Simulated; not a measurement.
**Migration of B in ZrS**

These are results of DFT PBE, scalar-relativistic, plane waves, PAW, not measurements. Run with 420 eV cutoff, 4×4×4 k-mesh, Gaussian smearing of 0.10 eV, no spin polarisation.

In a supercell of 16 host sites, interstitial B hops to an equivalent place, moving 0.71 Å between the relaxed ends. Climbing-image nudged elastic band at fixed cell with images 0 (start) to 6 (end), the path measured over all atoms, converged to 0.05 eV/Å; the order of the saddle wasn't checked, and the small cell leaves errors of about a tenth of an eV.

A cell with an odd number of electrons and no spin polarisation is a metal by construction and may be lower with spin.

Start:

```xyz
17
Lattice="0.0000 5.2285 -5.2285 5.2285 5.2285 0.0000 5.2285 0.0000 -5.2285" Properties=species:S:1:pos:R:3 pbc="T T T"
Zr    2.9294    5.1107   -2.8685
Zr   -0.2235    3.0387   -2.8943
Zr    2.6478    7.7479   -5.0300
Zr    0.3043    5.3959   -5.0300
Zr    5.5214    5.2160   -4.9946
Zr    2.8249    2.5281   -4.9935
Zr    5.0351    8.2356   -8.0893
Zr    2.7440    5.2973   -8.1372
S     5.4162    5.6040   -2.4522
S     2.4388    2.6245   -2.4506
S     5.3403    7.9320   -5.4280
S     2.8940    5.1557   -5.5176
S     8.0746    5.2031   -5.4847
S     5.3021    2.7403   -5.5604
S     7.7242    7.9576   -7.6086
S     5.3137    5.5480   -7.6093
B     6.6111    6.6622   -8.5521
```

Atom 17 jumps to (7.133, 6.611, -9.023) Å.

Q: Give the energy along the band and the structure at its top.

A:
```
image path (Å) E − E(0) (eV) B x (Å) B y (Å) B z (Å) force on B (eV/Å)
    0      0.00          0.000    6.611    6.662   -8.552               0.01
    1      0.81          0.074    6.577    6.638   -8.562               0.05
    2      1.62          0.163    6.648    6.654   -8.568               0.24
    3      2.43          0.357    6.891    6.756   -8.785               0.00
    4      2.89          0.274    6.996    6.726   -8.878               0.12
    5      3.36          0.113    7.088    6.648   -8.984               0.15
    6      3.83          0.000    7.133    6.611   -9.023               0.01
```

Barrier 0.36 eV. Image 3:
```xyz
17
Lattice="0.0000 5.2285 -5.2285 5.2285 5.2285 0.0000 5.2285 0.0000 -5.2285" Properties=species:S:1:pos:R:3 pbc="T T T"
Zr    2.5905    4.9064   -2.6333
Zr    0.2393    2.7471   -2.7823
Zr    2.4625    8.0848   -5.1851
Zr    0.3228    5.5931   -4.9008
Zr    5.4491    5.5513   -5.0038
Zr    2.4423    2.7459   -4.9818
Zr    5.2635    8.0859   -7.9897
Zr    2.4484    5.0122   -8.0050
S     5.1625    5.4152   -2.4175
S     2.7480    2.3381   -2.4727
S     5.1299    8.1339   -5.3233
S     2.8426    5.2519   -5.3937
S     8.0351    5.4144   -5.2907
S     5.0527    2.9165   -5.3994
S     8.0022    7.7007   -7.6773
S     5.0584    5.2521   -7.6091
B     6.8909    6.7556   -8.7855
```

Cost: 1 run of about 99 core-minutes, on Oxide Virtual Turin-like Processor (Zen 5) (shared hosts).